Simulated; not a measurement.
A plane-wave DFT run (scalar-relativistic PAW potentials unless the input names others): input and command.

```yaml
crystal:
  lattice:
    - [2.535, -2.535, 0.0]
    - [2.535, 0.0, -2.535]
    - [9.294831, 2.9575845, 2.9575845]
  atoms:
    - { symbol: Zr, position: [0.423606945, 0.423606945, 0.2916833333] }
    - { symbol: Zr, position: [-0.798593055, -0.798593055, 0.95835] }
    - { symbol: Zr, position: [-0.187493055, -0.187493055, 0.6250166667] }
    - { symbol: O, position: [0.215281945, 0.215281945, 0.5416833333] }
    - { symbol: O, position: [0.826381945, -0.173618055, 0.20835] }
    - { symbol: O, position: [-0.395818055, -0.395818055, 0.8750166667] }
    - { symbol: O, position: [0.631931945, 0.631931945, 0.0416833333] }
    - { symbol: O, position: [0.409731945, 0.409731945, 0.70835] }
    - { symbol: O, position: [0.020831945, 0.020831945, 0.3750166667] }
kpoints:
  mp_grid: { grid: [7, 7, 3] }
hamiltonian:
  xc: revpbe
  hubbard: { sites: [{ species: Zr, l: d, u_eff: 5.0 }], double_counting: amf }
scf:
  occupations: { method: tetrahedron }
output:
  forces: true
  eigenvalues: true
  stress: true
```

```bash
dft run input.yaml --threads 2 --pin off --max-ram 5120MiB --backend cpu --events-out ev --progress --plain --runs-dir out
```

Abridged log:
```
Warning: output.forces, output.stress, relax.cell or npt_langevin: where a Kohn–Sham band that disperses or a degenerate level is filled in part under the method tetrahedron, the forces or the stress that this run publishes need not agree with its energy (scf.occupations.method in the input reference, under Limitations); prefer a smearing scheme for the forces or the stress
Basis set: ecut = 420 eV, 1869 PW (Γ), exchange–correlation on 48×48×144 points (8 copies of the dense FFT grid, shifted against one another)
Bands: 45, of which v1, the nominal top of the filled ones, is band 36 counted from 1 (35 counted from 0)
Symmetry: 2 space group operations
k-points: 44 of 147 (time reversal used)
SCF iter   1: F=—  HF=-15989.712743 eV  |F-HF|=—  |Δ(HF+E_count)|=         —  Δρ=6.43e-2  dr2=4.06e0  ethr=3.10e-3  ⟨swp⟩=5.6  Hψ=7322  notcnv=0  defer=2
SCF iter   2: F=—  HF=-15989.392695 eV  |F-HF|=—  |Δ(HF+E_count)|=   3.20e-1  Δρ=3.74e-2  dr2=1.03e0  ethr=3.10e-3  ⟨swp⟩=2.0  Hψ=3588  notcnv=0  defer=87
SCF iter   3: F=—  HF=-15989.451868 eV  |F-HF|=—  |Δ(HF+E_count)|=   5.92e-2  Δρ=1.80e-2  dr2=3.86e-1  ethr=1.43e-3  ⟨swp⟩=2.0  Hψ=2993  notcnv=0  defer=87
SCF iter   4: F=—  HF=-15989.462668 eV  |F-HF|=—  |Δ(HF+E_count)|=   1.08e-2  Δρ=5.26e-3  dr2=2.60e-2  ethr=5.36e-4  ⟨swp⟩=2.0  Hψ=3491  notcnv=0  defer=87
SCF iter   5: F=—  HF=-15989.475201 eV  |F-HF|=—  |Δ(HF+E_count)|=   1.25e-2  Δρ=3.68e-3  dr2=1.23e-2  ethr=3.61e-5  ⟨swp⟩=2.6  Hψ=3435  notcnv=0  defer=85
SCF iter   6: F=—  HF=-15989.478390 eV  |F-HF|=—  |Δ(HF+E_count)|=   3.19e-3  Δρ=7.37e-4  dr2=4.40e-4  ethr=1.71e-5  ⟨swp⟩=3.0  Hψ=3375  notcnv=0  defer=85
SCF iter   7: F=—  HF=-15989.479576 eV  |F-HF|=—  |Δ(HF+E_count)|=   1.19e-3  Δρ=3.56e-4  dr2=1.04e-4  ethr=6.12e-7  ⟨swp⟩=3.2  Hψ=3984  notcnv=0  defer=85
SCF iter   8: F=—  HF=-15989.479594 eV  |F-HF|=—  |Δ(HF+E_count)|=   1.78e-5  Δρ=1.16e-4  dr2=1.03e-5  ethr=1.45e-7  ⟨swp⟩=3.0  Hψ=3407  notcnv=0  defer=85
SCF iter   9: F=—  HF=-15989.479612 eV  |F-HF|=—  |Δ(HF+E_count)|=   1.85e-5  Δρ=2.98e-5  dr2=6.89e-7  ethr=1.43e-8  ⟨swp⟩=3.0  Hψ=3491  notcnv=0  defer=85
SCF iter  10: F=—  HF=-15989.479616 eV  |F-HF|=—  |Δ(HF+E_count)|=   3.50e-6  Δρ=1.33e-5  dr2=1.49e-7  ethr=1.39e-10  ⟨swp⟩=9.3  Hψ=8433  notcnv=0
SCF iter  11: F=-15989.479616 eV  HF=-15989.479616 eV  |F-HF|=2.07e-8  |Δ(HF+E_count)|=   7.68e-8  Δρ=8.45e-6  dr2=6.11e-8  ethr=1.39e-10  ⟨swp⟩=4.1  Hψ=6256  notcnv=0
SCF 1 converged in 11 iterations: F = -15989.479616 eV  dr2 = 6.11e-8
SCF converged after 11 iterations
Stability not checked: this state was not tested for a lower state beside it, because cold or Methfessel-Paxton smearing, or corrected tetrahedra, fill the levels in a way that the test cannot read (fill_not_monotonic; see scf.lower_state_search)
Free energy (F): -15989.479616 eV
Harris-Foulkes:  -15989.479616 eV  (|F-HF|=2.07e-8)
Internal energy: -15989.479616 eV  (E = F + TS)
E sigma→0 (E₀):  -15989.479616 eV
Fermi energy:    13.727416 eV
DFT+U double counting: amf (around mean field; hamiltonian.hubbard.double_counting)
--- Forces (eV/Å), atoms counted from 1 ---
  atom   1  Zr     0.34215818     0.39762078     0.39762078
  atom   2  Zr    -1.15432008    -1.50004110    -1.50004110
  atom   3  Zr    -0.35173030    -0.21654614    -0.21654614
  atom   4  O      0.11666473     0.13431728     0.13431728
  atom   5  O      0.38586655    -0.73886928    -0.73886928
  atom   6  O     -8.64854219    -0.81209687    -0.81209687
  atom   7  O      9.25907401     2.31050932     2.31050932
  atom   8  O     -0.01870626     0.46766115     0.46766115
  atom   9  O      0.06953770    -0.04254931    -0.04254931
--- Stress (GPa, compression-positive) ---
       42.367697       8.193163       8.193163
        8.193163      12.019689      -5.310021
        8.193163      -5.310021      12.019689
  P = ⅓ Tr σ = 22.1357 GPa (221.357 kbar)
Occupation matrices written to <dir>
```

Apart from outputs and empty bands, the input differs from a reference run on usual settings in hamiltonian.hubbard: not typed → {"sites": [{"species": "Zr", "l": "d", "u_eff": 5.0}], "double_counting": "amf"}; scf.occupations.width: 0.05 → not typed; scf.occupations.method: "gaussian" → "tetrahedron"; hamiltonian.xc: "pbe" → "revpbe"; basis.ecutwfc: 420 → not typed. The reference, at the same geometry (not necessarily relaxed), gave pressure 18.52 GPa, largest force 9.670 eV/Å, gap on the mesh 1.91 eV. This run converged in 11 SCF iterations (reference: 9) with a total energy on another zero, pressure 22.14 GPa, largest force 9.819 eV/Å, gap on the mesh 2.18 eV.

It took 7.7 s on 2 threads of Intel(R) Xeon(R) 6975P-C (Granite Rapids) (shared host), peak memory 0.58 GiB.